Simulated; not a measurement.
# CaBr2: the cell at several levels of theory

The task here is to estimate one member of a computed series from the others.

The runs shown are made with an electronic-structure code. PAW datasets, plane waves, zero pressure. The values are computed, spin-unpolarised, and not measurements.

### The system as given

The symmetry is Pnnm (No. 58, orthorhombic); conventional cell a = 6.584 Å, b = 6.871 Å, c = 4.342 Å, 32.74 Å³ an atom. Around Ca lie 6 Br at 2.87–2.89 Å; around Br lie 3 Ca at 2.87–2.89 Å.

Coordinates:

```cif
data_structure
_symmetry_space_group_name_H-M 'Pnnm'
_symmetry_Int_Tables_number 58
_cell_length_a 6.5840
_cell_length_b 6.8710
_cell_length_c 4.3420
_cell_angle_alpha 90.000
_cell_angle_beta 90.000
_cell_angle_gamma 90.000
_cell_volume 196.43
loop_
_atom_site_label
_atom_site_type_symbol
_atom_site_symmetry_multiplicity
_atom_site_Wyckoff_symbol
_atom_site_fract_x
_atom_site_fract_y
_atom_site_fract_z
_atom_site_occupancy
Ca1 Ca 2 a 0.00000 0.00000 0.00000 1
Br1 Br 4 g 0.27500 0.32500 0.00000 1
```

Set-up of the first run:

input.yaml

```yaml
crystal:
  lattice:
    - [6.584, 0.0, 0.0]
    - [0.0, 6.871, 0.0]
    - [0.0, 0.0, 4.342]
  atoms:
    - { symbol: Ca, position: [0.0, 0.0, 0.0] }
    - { symbol: Ca, position: [0.5, 0.5, 0.5] }
    - { symbol: Br, position: [0.275, 0.325, 0.0] }
    - { symbol: Br, position: [0.725, 0.675, 0.0] }
    - { symbol: Br, position: [0.775, 0.175, 0.5] }
    - { symbol: Br, position: [0.225, 0.825, 0.5] }
kpoints:
  mp_grid: { grid: [4, 4, 6] }
hamiltonian:
  xc: pbe
scf:
  occupations: { method: fermi_dirac, width: 0.02 }
relax:
  f_tol: 0.005
  cell: {}
```

Run with:

```
$ dft run input.yaml --threads 2 --pin off --max-ram 20275MiB --backend cpu --events-out ev --progress --plain --runs-dir out
```

Among the steps run: PBE: cell and atoms; Relaxation with r2SCAN; Relaxation with PBEsol; Relaxing with LDA.

One table of the session follows, with a row left open; its other results are not shown here.

It belongs to the step «The cells side by side». 

```
 level  a (Å)  b (Å)  c (Å)  volume (Å³/atom)
   PBE  6.710  6.969  4.387            34.190
r2SCAN  6.595  6.930  4.339            33.050
PBEsol  6.504  6.844  4.297            31.881
   LDA      ?      ?      ?                 ?
```

**Question.** Estimate the row for LDA.

As computed: a (Å): 6.344; b (Å): 6.748; c (Å): 4.210; volume (Å³/atom): 30.037. In the column «a (Å)» it is the lowest.

From the start to the first minimum the volume moved by +4.4 %. LDA gives the smallest cell and PBE the largest; they differ by 13.8 % in volume, a mean of 4.4 % in length.

Wall-clock times with 6 atoms in the input: PBE relaxation, 16 s; PBEsol relaxation, 25 s; LDA relaxation, 28 s; r2SCAN relaxation, 41 s. They ran on 2 threads of AMD EPYC 7R13 (Zen 3). Each time covers all that its run computed. The hosts were shared with other jobs. The program was a development build.
